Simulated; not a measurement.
Crystal: Mg2Ge.

```
CELL_PARAMETERS angstrom
0.00000 3.18900 3.18900
3.18900 0.00000 3.18900
3.18900 3.18900 0.00000
ATOMIC_POSITIONS crystal
Ge 0.00000 0.00000 0.00000
Mg 0.75000 0.75000 0.75000
Mg 0.25000 0.25000 0.25000
```

Base run:

| Item | Value |
| --- | --- |
| Program | unnamed code |
| Functional | r2SCAN |
| Potentials or basis | built-in PAW |
| Cutoff | 500 eV (not typed: the program's choice for these potentials) |
| k mesh | 7 × 7 × 7 |
| Occupations | fermi-dirac, width 0.05 eV |
| Spin | no spin polarisation |

Its results: band gap on the k mesh 0.58 eV, indirect (least direct gap 1.64 eV); pressure -0.3 GPa.

**Question.** After a change of settings the same cell gave: band gap on the k mesh 0.58 eV, indirect (least direct gap 1.14 eV); pressure 2.1 GPa. Which change was it?
A. functional from r2SCAN to revPBE; cutoff from 500 eV (not typed: the program's choice for these potentials) to 420 eV (not typed: the program's choice for these potentials)
B. functional from r2SCAN to BLYP; cutoff from 500 eV (not typed: the program's choice for these potentials) to 420 eV (not typed: the program's choice for these potentials)
C. functional from r2SCAN to PBE; cutoff from 500 eV (not typed: the program's choice for these potentials) to 420 eV (not typed: the program's choice for these potentials); occupations from fermi-dirac, width 0.05 eV to gaussian, width 0.013 eV
D. k mesh from 7 × 7 × 7 to 5 × 5 × 5; spin from no spin polarisation to spin-orbit coupling, no magnetisation; potential files from those of the base run to others of the same set

**Answer.** B.

Caveats: the k mesh misses the band edges, so the gap on the mesh is wider than the one along the path; the PAW data sets come from PBE, with cores solved anew for the run's functional, which leaves a small shift of forces and pressure.

Wall-clock times with 3 atoms in the input: PBE single point (4 runs), 1 to 1.7 s each; BLYP band structure, 5.2 s; revPBE band structure, 7.2 s; r2SCAN band structure, 8.5 s; r2SCAN band structure with spin-orbit coupling, 75 s. They ran on one thread of Intel Xeon at 2.3 GHz. Launch command: `dft run input.yaml --threads 1 --pin off --max-ram 3584MiB --backend cpu --events-out ev --progress --plain --runs-dir out`. The times give a sense of scale, and aren't a controlled comparison. The hosts were shared with other jobs. The program was a development build.
